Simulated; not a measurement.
Input file:

```yaml
crystal:
  lattice:
    - [8.0103882437, 0.0, 0.0]
    - [-4.0051941218, 6.9371997132, 0.0]
    - [0.0, 0.0, 24.589584133]
  atoms:
    - { symbol: As, position: [0.5, 0.0, 0.3253410044] }
    - { symbol: As, position: [0.5, 0.5, 0.3253410044] }
    - { symbol: As, position: [0.0, 0.0, 0.3253410044] }
    - { symbol: As, position: [0.0, 0.5, 0.3253410044] }
    - { symbol: Al, position: [0.1666666667, 0.8333333333, 0.3585890993] }
    - { symbol: Al, position: [0.1666666667, 0.3333333333, 0.3585890993] }
    - { symbol: Al, position: [0.6666666667, 0.8333333333, 0.3585890993] }
    - { symbol: Al, position: [0.6666666667, 0.3333333333, 0.3585890993] }
    - { symbol: As, position: [0.6666666667, 0.8333333333, 0.4666169596] }
    - { symbol: As, position: [0.6666666667, 0.3333333333, 0.4666169596] }
    - { symbol: As, position: [0.1666666667, 0.8333333333, 0.4666169596] }
    - { symbol: As, position: [0.1666666667, 0.3333333333, 0.4666169596] }
    - { symbol: Al, position: [0.3333333333, 0.6666666667, 0.4894938319] }
    - { symbol: Al, position: [0.3333333333, 0.1666666667, 0.4894938319] }
    - { symbol: Al, position: [0.8333333333, 0.6666666667, 0.4894938319] }
    - { symbol: Al, position: [0.8333333333, 0.1666666667, 0.4894938319] }
    - { symbol: C, position: [0.25, 0.25, 0.6933199711] }
    - { symbol: I, position: [0.25, 0.25, 0.6066165935] }
    - { symbol: H, position: [0.0992574339, 0.1716388385, 0.7083588591] }
    - { symbol: H, position: [0.3283558687, 0.1776159044, 0.7083588591] }
    - { symbol: H, position: [0.3223825362, 0.4007312242, 0.7083588591] }
basis:
  ecutwfc: 420
kpoints:
  mp_grid: { grid: [2, 2, 1] }
hamiltonian:
  xc: pbe
  dispersion: d3bj
scf:
  occupations: { method: gaussian, width: 0.05 }
output:
  forces: true
  eigenvalues: true
  write_density: true
  write_potential: true
  elf: true
  volumetric_format: npy
relax:
  adjacent_minimum: "off"
  f_tol: 0.04
  max_steps: 100
  constraints: [{ sites: [0, 1, 2, 3, 4, 5, 6, 7] }]
efield:
  axis: 3
  dipole_correction: true
  ramp_width: 0.04
```

Command:
```bash
dft run input.yaml --threads 4 --pin off --max-ram 10240MiB --backend cpu --events-out ev --progress --plain --runs-dir out
```

The calculation used an electronic-structure code, DFT PBE+D3(BJ), scalar-relativistic, plane waves, PAW.

Abridged output:

```
Pseudopotentials: kind: paw
Pseudopotential: As, paw, valence charge 15, recommended cutoff 420 eV (normal)
Pseudopotential: Al, paw, valence charge 3, recommended cutoff 420 eV (normal)
Pseudopotential: C, paw, valence charge 4, recommended cutoff 420 eV (normal)
Pseudopotential: I, paw, valence charge 17, recommended cutoff 420 eV (normal)
Pseudopotential: H, paw, valence charge 1, recommended cutoff 420 eV (normal)
Functional definition: PBE
Crystal: 21 atoms, lattice volume = 1366.435 Å³
Basis set: ecut = 420 eV, 26801 PW (Γ), exchange–correlation on 108×108×360 points (8 copies of the dense FFT grid, shifted against one another)
Bands: 105, of which v1, the nominal top of the filled ones, is band 84 counted from 1 (83 counted from 0)
Symmetry: 1 space group operations
Space group: P1 (ITA 1), of the structure as read, at distance tolerance 1.1e-4 Å
k-points: 4
Initial density: superposition of atomic densities (neutral atoms: chi_scale 0, normalization atom), corrected by the library's trained network
Initial wavefunctions: pseudopotential atomic-orbital guess
Functional: x = pbe(κ = 0.804, μ = 0.21951497), c = pbe(β = 0.06672455)
SCF iter   1: F=—  HF=-50965.091638 eV  |F-HF|=—  |Δ(HF+E_count)|=         —  Δρ=2.80e-3  dr2=2.40e0  ethr=1.77e-3  p=0.583 e·Å  D=7.72e-2 V/Å  ΔV_dip=-1.90 eV  dr2_dipole=1.06e0  V_vac-E_F(+/−)=3.42/5.32 eV  ⟨swp⟩=9.2  Hψ=1944  notcnv=0  defer=15
efield: sawtooth ramp at fractional position 0.9968 (placed from the atoms, in the widest stretch of the axis that holds none; the zero of the levels goes with the place), width 0.0400; the density the first Hamiltonian is built on has a dipole p = 0.583 e·Å; the dipole correction subtracts the counter field D = 7.72e-2 V/Å, which shifts the + side's vacuum level by -1.90 eV against the − side's; the planar-averaged density in the ramp window peaks in size at 1.2e-5 e/Å³
SCF iter   2: F=—  HF=-50968.727759 eV  |F-HF|=—  |Δ(HF+E_count)|=    3.64e0  Δρ=2.05e-2  dr2=1.05e2  ethr=1.43e-3  p=1.617 e·Å  D=2.14e-1 V/Å  ΔV_dip=-5.27 eV  dr2_dipole=4.73e1  V_vac-E_F(+/−)=1.29/6.56 eV  ⟨swp⟩=4.0  Hψ=618  notcnv=0  defer=51  recentre
SCF iter   3: F=—  HF=-50964.991205 eV  |F-HF|=—  |Δ(HF+E_count)|=    3.74e0  Δρ=2.23e-3  dr2=1.55e0  ethr=1.43e-3  p=0.647 e·Å  D=8.56e-2 V/Å  ΔV_dip=-2.11 eV  dr2_dipole=7.09e-1  V_vac-E_F(+/−)=3.26/5.37 eV  ⟨swp⟩=3.5  Hψ=599  notcnv=0  defer=20
SCF iter   4: F=—  HF=-50964.841712 eV  |F-HF|=—  |Δ(HF+E_count)|=   1.49e-1  Δρ=1.37e-3  dr2=5.05e-1  ethr=9.24e-4  p=0.799 e·Å  D=1.06e-1 V/Å  ΔV_dip=-2.60 eV  dr2_dipole=2.35e-1  V_vac-E_F(+/−)=2.84/5.45 eV  ⟨swp⟩=1.0  Hψ=484  notcnv=0  defer=51
SCF iter   5: F=—  HF=-50964.784469 eV  |F-HF|=—  |Δ(HF+E_count)|=   5.72e-2  Δρ=1.01e-3  dr2=1.11e-1  ethr=3.00e-4  p=0.967 e·Å  D=1.28e-1 V/Å  ΔV_dip=-3.15 eV  dr2_dipole=3.60e-2  V_vac-E_F(+/−)=2.42/5.57 eV  ⟨swp⟩=3.0  Hψ=449  notcnv=0  defer=57
SCF iter   6: F=—  HF=-50964.786478 eV  |F-HF|=—  |Δ(HF+E_count)|=   2.01e-3  Δρ=5.98e-4  dr2=4.45e-2  ethr=6.62e-5  p=0.948 e·Å  D=1.26e-1 V/Å  ΔV_dip=-3.09 eV  dr2_dipole=1.73e-2  V_vac-E_F(+/−)=2.46/5.54 eV  ⟨swp⟩=2.2  Hψ=493  notcnv=0  defer=54
SCF iter   7: F=—  HF=-50964.785578 eV  |F-HF|=—  |Δ(HF+E_count)|=   9.00e-4  Δρ=7.69e-4  dr2=1.10e-1  ethr=2.65e-5  p=1.007 e·Å  D=1.33e-1 V/Å  ΔV_dip=-3.28 eV  dr2_dipole=4.64e-2  V_vac-E_F(+/−)=2.29/5.57 eV  ⟨swp⟩=2.0  Hψ=446  notcnv=0  defer=54  recentre
SCF iter   8: F=—  HF=-50964.782714 eV  |F-HF|=—  |Δ(HF+E_count)|=   2.86e-3  Δρ=2.97e-4  dr2=5.97e-3  ethr=2.65e-5  p=0.994 e·Å  D=1.32e-1 V/Å  ΔV_dip=-3.24 eV  dr2_dipole=2.00e-3  V_vac-E_F(+/−)=2.31/5.55 eV  ⟨swp⟩=1.0  Hψ=366  notcnv=0  defer=54
SCF iter   9: F=—  HF=-50964.782525 eV  |F-HF|=—  |Δ(HF+E_count)|=   1.89e-4  Δρ=1.84e-4  dr2=4.35e-3  ethr=3.56e-6  p=0.996 e·Å  D=1.32e-1 V/Å  ΔV_dip=-3.24 eV  dr2_dipole=1.79e-3  V_vac-E_F(+/−)=2.30/5.54 eV  ⟨swp⟩=1.2  Hψ=421  notcnv=0  defer=54
SCF iter  10: F=—  HF=-50964.782285 eV  |F-HF|=—  |Δ(HF+E_count)|=   2.40e-4  Δρ=4.62e-5  dr2=3.58e-4  ethr=2.59e-6  p=0.991 e·Å  D=1.31e-1 V/Å  ΔV_dip=-3.23 eV  dr2_dipole=1.46e-4  V_vac-E_F(+/−)=2.30/5.53 eV  ⟨swp⟩=1.2  Hψ=367  notcnv=0  defer=54
SCF iter  11: F=-50964.782261 eV  HF=-50964.782279 eV  |F-HF|=1.80e-5  |Δ(HF+E_count)|=   6.22e-6  Δρ=2.15e-5  dr2=1.93e-5  ethr=2.38e-8  p=0.989 e·Å  D=1.31e-1 V/Å  ΔV_dip=-3.22 eV  dr2_dipole=3.55e-6  V_vac-E_F(+/−)=2.31/5.53 eV  ⟨swp⟩=27.2  Hψ=5701  notcnv=0
SCF 1 converged in 11 iterations: F = -50964.782261 eV  dr2 = 1.93e-5
relax step   1: F+E_penalty+E_count = -50964.78226091 eV  Δ(F+E_penalty+E_count) = +0.000e0 eV  max|allowed force component| = 1.663e0 eV/Å  Δτ_max = 0.0000 Å  (11 SCF iters, dr2 threshold 4.00e-5 eV, accepted)
Initial density: handed on by an earlier stage of this run
Initial wavefunctions: those handed on with the density
SCF iter   1: F=—  HF=-50964.900481 eV  |F-HF|=—  |Δ(HF+E_count)|=         —  Δρ=3.22e-3  dr2=1.24e-1  ethr=1.03e-4  p=0.989 e·Å  D=1.31e-1 V/Å  ΔV_dip=-3.22 eV  dr2_dipole=1.02e-2  V_vac-E_F(+/−)=2.27/5.49 eV  ⟨swp⟩=2.0  Hψ=1376  notcnv=0  defer=54
efield: sawtooth ramp at fractional position 0.9968 (handed on by an earlier solve), width 0.0400; the density the first Hamiltonian is built on has a dipole p = 0.989 e·Å; the dipole correction subtracts the counter field D = 1.31e-1 V/Å, which shifts the + side's vacuum level by -3.22 eV against the − side's; the planar-averaged density in the ramp window peaks in size at 2.0e-6 e/Å³
SCF iter   2: F=—  HF=-50964.879503 eV  |F-HF|=—  |Δ(HF+E_count)|=   2.10e-2  Δρ=9.96e-4  dr2=1.93e-2  ethr=7.40e-5  p=0.981 e·Å  D=1.30e-1 V/Å  ΔV_dip=-3.19 eV  dr2_dipole=4.28e-4  V_vac-E_F(+/−)=2.32/5.51 eV  ⟨swp⟩=3.0  Hψ=878  notcnv=0  defer=54
SCF iter   3: F=—  HF=-50964.876633 eV  |F-HF|=—  |Δ(HF+E_count)|=   2.87e-3  Δρ=3.66e-4  dr2=3.48e-3  ethr=1.15e-5  p=0.980 e·Å  D=1.30e-1 V/Å  ΔV_dip=-3.19 eV  dr2_dipole=9.53e-4  V_vac-E_F(+/−)=2.31/5.50 eV  ⟨swp⟩=2.2  Hψ=851  notcnv=0  defer=54
SCF iter   4: F=—  HF=-50964.876253 eV  |F-HF|=—  |Δ(HF+E_count)|=   3.80e-4  Δρ=1.46e-4  dr2=5.00e-4  ethr=2.07e-6  p=0.984 e·Å  D=1.30e-1 V/Å  ΔV_dip=-3.20 eV  dr2_dipole=6.74e-5  V_vac-E_F(+/−)=2.30/5.50 eV  ⟨swp⟩=2.0  Hψ=666  notcnv=0  defer=54
SCF iter   5: F=—  HF=-50964.876259 eV  |F-HF|=—  |Δ(HF+E_count)|=   5.41e-6  Δρ=6.27e-5  dr2=1.41e-4  ethr=2.98e-7  p=0.986 e·Å  D=1.31e-1 V/Å  ΔV_dip=-3.21 eV  dr2_dipole=5.69e-6  V_vac-E_F(+/−)=2.29/5.50 eV  ⟨swp⟩=2.0  Hψ=658  notcnv=0  defer=54
SCF iter   6: F=-50964.876239 eV  HF=-50964.876249 eV  |F-HF|=9.99e-6  |Δ(HF+E_count)|=   9.75e-6  Δρ=2.40e-5  dr2=1.99e-5  ethr=5.95e-8  p=0.987 e·Å  D=1.31e-1 V/Å  ΔV_dip=-3.21 eV  dr2_dipole=3.64e-7  V_vac-E_F(+/−)=2.29/5.50 eV  ⟨swp⟩=23.0  Hψ=4181  notcnv=0
SCF 2 converged in 6 iterations: F = -50964.876239 eV  dr2 = 1.99e-5
   ...
SCF iter   2: F=—  HF=-50966.677691 eV  |F-HF|=—  |Δ(HF+E_count)|=   7.31e-5  Δρ=8.40e-5  dr2=7.34e-5  ethr=2.98e-7  p=0.547 e·Å  D=7.25e-2 V/Å  ΔV_dip=-1.78 eV  dr2_dipole=7.76e-7  V_vac-E_F(+/−)=3.73/5.52 eV  ⟨swp⟩=2.0  Hψ=600  notcnv=0  defer=65
SCF iter   3: F=—  HF=-50966.677718 eV  |F-HF|=—  |Δ(HF+E_count)|=   2.69e-5  Δρ=4.01e-5  dr2=2.97e-5  ethr=4.37e-8  p=0.548 e·Å  D=7.26e-2 V/Å  ΔV_dip=-1.78 eV  dr2_dipole=5.63e-6  V_vac-E_F(+/−)=3.73/5.52 eV  ⟨swp⟩=2.0  Hψ=471  notcnv=0  defer=65
SCF iter   4: F=—  HF=-50966.677729 eV  |F-HF|=—  |Δ(HF+E_count)|=   1.14e-5  Δρ=2.41e-5  dr2=9.98e-5  ethr=1.77e-8  p=0.545 e·Å  D=7.22e-2 V/Å  ΔV_dip=-1.78 eV  dr2_dipole=2.90e-5  V_vac-E_F(+/−)=3.74/5.51 eV  ⟨swp⟩=2.0  Hψ=502  notcnv=0  defer=65  recentre
SCF iter   5: F=—  HF=-50966.677718 eV  |F-HF|=—  |Δ(HF+E_count)|=   1.12e-5  Δρ=5.52e-6  dr2=5.98e-7  ethr=1.77e-8  p=0.547 e·Å  D=7.24e-2 V/Å  ΔV_dip=-1.78 eV  dr2_dipole=3.66e-8  V_vac-E_F(+/−)=3.74/5.52 eV  ⟨swp⟩=2.0  Hψ=429  notcnv=0  defer=65
SCF iter   6: F=-50966.677718 eV  HF=-50966.677718 eV  |F-HF|=7.39e-9  |Δ(HF+E_count)|=   1.31e-7  Δρ=1.76e-6  dr2=6.71e-8  ethr=5.95e-11  p=0.547 e·Å  D=7.24e-2 V/Å  ΔV_dip=-1.78 eV  dr2_dipole=2.28e-11  V_vac-E_F(+/−)=3.74/5.52 eV  ⟨swp⟩=16.5  Hψ=3517  notcnv=0
SCF 39 converged in 6 iterations: F = -50966.677718 eV  dr2 = 6.71e-8
relax step  39: F+E_penalty+E_count = -50966.67771810 eV  Δ(F+E_penalty+E_count) = -2.461e-4 eV  max|allowed force component| = 6.174e-2 eV/Å  Δτ_max = 0.0151 Å  (6 SCF iters, accepted)
SCF iter   1: F=—  HF=-50966.681591 eV  |F-HF|=—  |Δ(HF+E_count)|=         —  Δρ=1.55e-3  dr2=1.65e-2  ethr=3.27e-5  p=0.547 e·Å  D=7.24e-2 V/Å  ΔV_dip=-1.78 eV  dr2_dipole=4.04e-7  V_vac-E_F(+/−)=3.74/5.52 eV  ⟨swp⟩=3.8  Hψ=866  notcnv=0  defer=65
efield: sawtooth ramp at fractional position 0.9968 (handed on by an earlier solve), width 0.0400; the density the first Hamiltonian is built on has a dipole p = 0.547 e·Å; the dipole correction subtracts the counter field D = 7.24e-2 V/Å, which shifts the + side's vacuum level by -1.78 eV against the − side's; the planar-averaged density in the ramp window peaks in size at 7.6e-7 e/Å³
SCF iter   2: F=—  HF=-50966.678285 eV  |F-HF|=—  |Δ(HF+E_count)|=   3.31e-3  Δρ=6.96e-4  dr2=2.80e-3  ethr=9.84e-6  p=0.547 e·Å  D=7.24e-2 V/Å  ΔV_dip=-1.78 eV  dr2_dipole=1.54e-8  V_vac-E_F(+/−)=3.74/5.52 eV  ⟨swp⟩=2.0  Hψ=553  notcnv=0  defer=65
SCF iter   3: F=—  HF=-50966.678143 eV  |F-HF|=—  |Δ(HF+E_count)|=   1.42e-4  Δρ=1.74e-4  dr2=5.87e-4  ethr=1.67e-6  p=0.546 e·Å  D=7.23e-2 V/Å  ΔV_dip=-1.78 eV  dr2_dipole=4.51e-5  V_vac-E_F(+/−)=3.74/5.52 eV  ⟨swp⟩=2.0  Hψ=508  notcnv=0  defer=65
SCF iter   4: F=—  HF=-50966.678101 eV  |F-HF|=—  |Δ(HF+E_count)|=   4.19e-5  Δρ=6.71e-5  dr2=3.93e-4  ethr=3.49e-7  p=0.540 e·Å  D=7.15e-2 V/Å  ΔV_dip=-1.76 eV  dr2_dipole=1.10e-4  V_vac-E_F(+/−)=3.76/5.51 eV  ⟨swp⟩=2.0  Hψ=511  notcnv=0  defer=65
SCF iter   5: F=—  HF=-50966.678065 eV  |F-HF|=—  |Δ(HF+E_count)|=   3.57e-5  Δρ=3.46e-5  dr2=1.52e-5  ethr=2.34e-7  p=0.544 e·Å  D=7.20e-2 V/Å  ΔV_dip=-1.77 eV  dr2_dipole=1.74e-6  V_vac-E_F(+/−)=3.75/5.52 eV  ⟨swp⟩=2.0  Hψ=412  notcnv=0  defer=65
SCF iter   6: F=—  HF=-50966.678081 eV  |F-HF|=—  |Δ(HF+E_count)|=   1.53e-5  Δρ=1.06e-5  dr2=1.38e-6  ethr=9.07e-9  p=0.543 e·Å  D=7.20e-2 V/Å  ΔV_dip=-1.77 eV  dr2_dipole=6.92e-8  V_vac-E_F(+/−)=3.75/5.52 eV  ⟨swp⟩=2.0  Hψ=509  notcnv=0  defer=65
SCF iter   7: F=—  HF=-50966.678081 eV  |F-HF|=—  |Δ(HF+E_count)|=   3.49e-7  Δρ=2.43e-6  dr2=1.31e-7  ethr=8.19e-10  p=0.543 e·Å  D=7.19e-2 V/Å  ΔV_dip=-1.77 eV  dr2_dipole=3.99e-9  V_vac-E_F(+/−)=3.75/5.52 eV  ⟨swp⟩=2.0  Hψ=671  notcnv=0  defer=65
SCF iter   8: F=-50966.678081 eV  HF=-50966.678081 eV  |F-HF|=2.48e-8  |Δ(HF+E_count)|=   8.83e-8  Δρ=8.96e-7  dr2=1.51e-8  ethr=5.95e-11  p=0.543 e·Å  D=7.19e-2 V/Å  ΔV_dip=-1.77 eV  dr2_dipole=4.82e-12  V_vac-E_F(+/−)=3.75/5.52 eV  ⟨swp⟩=18.0  Hψ=3450  notcnv=0
SCF 40 converged in 8 iterations: F = -50966.678081 eV  dr2 = 1.51e-8
relax step  40: F+E_penalty+E_count = -50966.67808122 eV  Δ(F+E_penalty+E_count) = -3.631e-4 eV  max|allowed force component| = 3.102e-2 eV/Å  Δτ_max = 0.0405 Å  (8 SCF iters, accepted)
WARN: The output density's exchange-correlation potential varies sharply where the density is thin. Do not read a vacuum level from v_tot or v_xc, or from such a field of the output density. On a cell that repeats whose density bears no net charge and no dipole along the vacuum's axis use v_es (v_loc + v_h of the components); under efield.dipole_correction with no amplitude use v_es + v_field, which holds any external_charges[].barrier, or the levels of the report's work_function block, which leave it out; under a non-zero efield.amplitude the vacuum is tilted and has no level; on a cell that repeats and bears such a dipole with no correction it is tilted too, and efield.dipole_correction wi ...
SCF converged after 8 iterations
Free energy (F): -50966.678081 eV
Harris-Foulkes:  -50966.678081 eV  (|F-HF|=2.48e-8)
Internal energy: -50966.678081 eV  (E = F + TS)
E sigma→0 (E₀):  -50966.678081 eV
Fermi energy:    -1.035683 eV
Dipole field:    D = 0.071930 V/Å  (p = 0.543174 e·Å, saw-weighted, corrected)
Work function:   Φ+ = 3.7495 eV   Φ− = 5.5182 eV
Levels:          The Fermi level and band energies are counted from a zero that moves with the ramp; work functions are not
--- Per-component energies (eV) ---
  E_band       = -3810.052445
  E_kinetic    = 1325.108319
  E_local      = -107297.230959  (includes V_loc(G=0)·N_el)
  E_nonlocal   = -5342.566545
  E_hartree    = 53578.334077
  E_xc         = -1150.316048
  E_vxc        = -1082.304127  (∫ρ·V_xc dr)
  E_paw        = -23336.592042  (= ΣΔE_a)
  E_vpaw       = 1403.052249  (= ΣTr[D̂ρ^β])
  E_aug_tail   = -0.004015  (compensation charges beyond the density's cutoff)
  E_efield     = 0.019535  (sawtooth field / dipole correction)
  E_vefield    = 27.226695  (∫n·V_field dr)
  E_ewald      = 31260.633248
  E_disp       = -4.063651  (pairwise vdW)
  E_smearing   =  0.000000  (= −TS)
--- Forces (eV/Å), atoms counted from 1 ---
  atom   1  As     0.22970906    -0.13276707    -0.06129493
  atom   2  As    -0.01769612     0.23791944    -0.04279946
  atom   3  As    -0.21504174    -0.10329662    -0.04311458
  atom   4  As     0.01473349    -0.00953967     0.04703596
  atom   5  Al    -0.03076254     0.12757991     0.17137854
  atom   6  Al     0.10880358    -0.06127853     0.11642550
  atom   7  Al     0.02970555    -0.01679479    -0.35902769
  atom   8  Al    -0.12682194    -0.03693669     0.16933657
  atom   9  As    -0.00989756     0.00472608    -0.00005785
  atom  10  As     0.00566637    -0.01133122    -0.00366600
  atom  11  As     0.01074675     0.00415719    -0.00018619
  atom  12  As    -0.00990259     0.00539469    -0.00383796
  atom  13  Al     0.00318704    -0.01283140     0.00339521
  atom  14  Al    -0.00448941     0.00192436     0.00360044
  atom  15  Al     0.00207160    -0.00058293    -0.00627922
  atom  16  Al     0.01279882     0.00401791     0.00324040
  atom  17  C     -0.03102013     0.01397362     0.02691322
  atom  18  I      0.00317296    -0.00609419     0.00805091
  atom  19  H     -0.00169372    -0.00810677    -0.01052668
  atom  20  H      0.01441790    -0.00366568    -0.01049951
  atom  21  H      0.01226831     0.00354982    -0.00804336
--- Band table (eV) ---
  k-point 0: bands = ["-47.3015", "-47.2429", "-47.1839", "-46.9666", "-46.9642", "-35.8990", "-35.8979", "-35.8942", "-35.8911", "-35.8884", "-35.8879", "-35.8874", "-35.8872", "-35.8857", "-35.8849", "-35.8839", "-35.8837", "-35.8831", "-35.8759", "-35.8739", "-35.8738", "-35.8695", "-35.8690", "-35.8622", "-35.8614", "-35.4260", "-35.4186", "-35.4183", "-35.4162", "-35.4091", "-35.4087", "-35.4069", "-35.4008", "-35.4003", "-35.3921", "-35.3870", "-35.3861", "-35.3812", "-35.3761", "-35.3757", "-35.3617", "-35.3601", "-35.3599", "-35.3505", "-35.3485", "-16.0963", "-13.4483", "-12.9883", "-11.8272", "-11.6990", "-11.6967", "-11.6852", "-10.8827", "-10.8759", "-10.8351", "-8.0123", "-7.925 ...
  k-point 1: bands = ["-47.3015", "-47.2429", "-47.1839", "-46.9666", "-46.9642", "-35.8990", "-35.8979", "-35.8941", "-35.8911", "-35.8882", "-35.8880", "-35.8874", "-35.8872", "-35.8856", "-35.8851", "-35.8839", "-35.8837", "-35.8831", "-35.8759", "-35.8739", "-35.8738", "-35.8695", "-35.8690", "-35.8621", "-35.8616", "-35.4260", "-35.4185", "-35.4184", "-35.4162", "-35.4090", "-35.4088", "-35.4069", "-35.4007", "-35.4005", "-35.3921", "-35.3866", "-35.3865", "-35.3812", "-35.3759", "-35.3758", "-35.3617", "-35.3601", "-35.3599", "-35.3505", "-35.3485", "-16.0957", "-13.4455", "-12.5254", "-12.4315", "-11.7426", "-11.7263", "-11.3905", "-11.3871", "-10.8684", "-10.8409", "-7.9569", "-7.927 ...
  k-point 2: bands = ["-47.3015", "-47.2429", "-47.1839", "-46.9666", "-46.9642", "-35.8990", "-35.8979", "-35.8941", "-35.8911", "-35.8882", "-35.8879", "-35.8874", "-35.8872", "-35.8856", "-35.8851", "-35.8839", "-35.8837", "-35.8831", "-35.8759", "-35.8739", "-35.8738", "-35.8695", "-35.8690", "-35.8621", "-35.8616", "-35.4260", "-35.4185", "-35.4184", "-35.4162", "-35.4090", "-35.4088", "-35.4069", "-35.4006", "-35.4005", "-35.3921", "-35.3866", "-35.3865", "-35.3812", "-35.3759", "-35.3759", "-35.3617", "-35.3601", "-35.3599", "-35.3505", "-35.3485", "-16.0957", "-13.4455", "-12.5259", "-12.4311", "-11.7420", "-11.7269", "-11.3903", "-11.3873", "-10.8683", "-10.8409", "-7.9569", "-7.928 ...
  k-point 3: bands = ["-47.3015", "-47.2429", "-47.1839", "-46.9666", "-46.9642", "-35.8990", "-35.8979", "-35.8942", "-35.8910", "-35.8882", "-35.8881", "-35.8873", "-35.8872", "-35.8857", "-35.8849", "-35.8839", "-35.8837", "-35.8831", "-35.8760", "-35.8738", "-35.8738", "-35.8695", "-35.8690", "-35.8622", "-35.8615", "-35.4260", "-35.4186", "-35.4183", "-35.4162", "-35.4091", "-35.4087", "-35.4069", "-35.4008", "-35.4003", "-35.3921", "-35.3870", "-35.3861", "-35.3812", "-35.3761", "-35.3757", "-35.3617", "-35.3601", "-35.3599", "-35.3505", "-35.3485", "-16.0954", "-13.4480", "-12.5397", "-12.4094", "-11.7417", "-11.7365", "-11.3960", "-11.3812", "-10.8635", "-10.8444", "-7.9634", "-7.926 ...
--- Relaxed structure (40 steps of the walk, 40 accepted, 0 SCFs on fresh bases) ---
  F+E_penalty+E_count = -50966.67808122 eV   max|allowed force component| = 3.102e-2 eV/Å
  atoms:
    - { symbol: As, position: [0.5, 0.0, 0.3253410044] }
    - { symbol: As, position: [0.5, 0.5, 0.3253410044] }
    - { symbol: As, position: [0.0, 0.0, 0.3253410044] }
    - { symbol: As, position: [0.0, 0.5, 0.3253410044] }
    - { symbol: Al, position: [0.16666666, 0.8333333333, 0.3585890993] }
    - { symbol: Al, position: [0.16666666, 0.3333333333, 0.3585890993] }
    - { symbol: Al, position: [0.66666666, 0.8333333333, 0.3585890993] }
    - { symbol: Al, position: [0.66666666, 0.3333333333, 0.3585890993] }
    - { symbol: As, position: [0.66593868, 0.83427519, 0.47071359] }
    - { symbol: As, position: [0.68005311, 0.33962039, 0.46826965] }
    - { symbol: As, position: [0.16039355, 0.81991289, 0.46828864] }
    - { symbol: As, position: [0.15701661, 0.34304388, 0.46853493] }
    - { symbol: Al, position: [0.33956344, 0.67104478, 0.43103852] }
    - { symbol: Al, position: [0.33123150, 0.16874269, 0.46657079] }
    - { symbol: Al, position: [0.83006519, 0.66999292, 0.43324713] }
    - { symbol: Al, position: [0.82906180, 0.16059294, 0.43098475] }
    - { symbol: C, position: [0.47650846, 0.02431464, 0.60169936] }
    - { symbol: I, position: [0.32319296, 0.17858341, 0.58802158] }
    - { symbol: H, position: [0.37805893, -0.10914234, 0.62276723] }
    - { symbol: H, position: [0.51565931, -0.00335435, 0.56147186] }
    - { symbol: H, position: [0.60337833, 0.11776357, 0.62601808] }
```

The relaxation met its thresholds.

The run took 9.8 min on 4 threads of Arm Neoverse V1 (shared host), peak memory 3.1 GiB.